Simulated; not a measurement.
All numbers below come from an electronic-structure code, DFT PBE, scalar-relativistic, plane waves, PAW. All cells share a 420 eV cutoff and Γ-centred k meshes spaced at most about 0.3 Å⁻¹ (2π included). No spin polarisation.

These are static total energies at zero pressure.

Problem. Which of these relaxed structures of SnSe is the lowest in energy?
A. Space group Cmcm (No. 63), orthorhombic, a = 4.296 Å, b = 12.076 Å, c = 4.304 Å. Sn has 1 Se at 2.74 Å and 4 Se at 3.04 Å; Se has 1 Sn at 2.74 Å and 4 Sn at 3.04 Å.
B. Space group F-43m (No. 216), cubic, a = 6.782 Å. Sn is surrounded by 4 Se at 2.94 Å; around Se lie 4 Sn at 2.94 Å.
C. Space group P1 (No. 1), triclinic, a = 6.163 Å, b = 7.139 Å, c = 7.154 Å, α = 79.8°, β = 64.7°, γ = 64.7°. Sn on its first site is surrounded by 3 Se at 2.77–2.88 Å and 2 Se at 3.28–3.43 Å; around Sn on its second site lie 3 Se at 2.77–2.88 Å and 2 Se at 3.28–3.43 Å; Sn on its third site is surrounded by 3 Se at 2.77–2.88 Å and 2 Se at 3.28–3.42 Å; around Se on its first site lie 3 Sn at 2.77–2.88 Å and 2 Sn at 3.28–3.42 Å; 4 more sites not described.
D. Space group P4_132 (No. 213), cubic, a = 7.838 Å. Sn has 3 Se at 2.77 Å; Se is surrounded by 3 Sn at 2.77 Å.

Solution. A. The next of these, C, lies 35 meV/atom higher. Forms: A Cmcm; C P1; B zinc blende type, F-43m; D P4_132. Counting Se atoms around Sn (those within 1.25 times the shortest such distance or 1.15 times the sum of covalent radii; a plus sign parts nearer from farther groups): A has Sn 1+4; C has Sn 3+2; B has Sn 4; D has Sn 3. Origin: A, reached from a measured cell (COD); B and D, invented; C, invented, then shaken at random and relaxed again. The lowest form computed isn't among them: it has the GeS type, space group Pnma (No. 62), 28.3 Å³/atom, is reached from a Materials Project cell and lies 13 meV/atom below the best shown.

No dispersion correction is applied, so the spacing and binding between layers, chains or molecules are poorly described (Cmcm, P1), and this can change margins and order among such cells. Cells relaxed within their symmetry can be saddle points. Some candidate types were left out of the draw beforehand, so a known form may be missing.
